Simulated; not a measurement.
**SnPbTe₂: strain energy, fitted**

SnPbTe₂, P4/mmm, a = 4.593 Å, c = 6.493 Å. The structure is a Materials Project entry; whether it is the stable form wasn't checked. The program: PBE, PAW, 420 eV, Γ-centred 8×8×6 mesh on 4 atoms, Gaussian smearing 0.01 eV; no spin polarisation. Series: biaxial strain in the a-b plane, c and atoms relaxed; x is the strain in per cent. y is the free energy over the unstrained cell, V0 = 34.247 Å³/atom.

| x (%) | y (meV/atom) |
| --- | --- |
| -6.0 | 109.71 |
| -4.0 | 44.88 |
| -2.0 | 10.45 |
| 0.0 | 0.00 |
| 2.0 | 9.04 |
| 4.0 | 33.37 |
| 6.0 | ? |

Q: Fit y = c2 x² + c3 x³ to the other rows, turn c2 into a modulus, and predict the missing energy.

A: Least squares on the rows shown. y = 2.4616 x² − 0.096481 x³. In eV per unit strain² c2 is 24.62; M is the biaxial modulus (E = M V0 ε²): 24.62 × 160.2 / (34.247) = 115 GPa. At x = 6.0 the fit asked for gives 67.78 meV/atom. The run gave 69.51 meV/atom, so the fit is 1.73 meV/atom too low, 1.6 % of the span of the series, against an rms of 0.34 meV/atom on the fitted rows. The row lies outside the fitted range. With a term in x⁴ added, a fit to the same known rows predicts 70.72 meV/atom, a smaller miss on the other side.

Spin–orbit coupling is left out, which can shift energies with elements as heavy as these.

Cost: 7 runs of about 8.3 core-minutes in all, on AMD EPYC 7R43 (Zen 3) (shared hosts).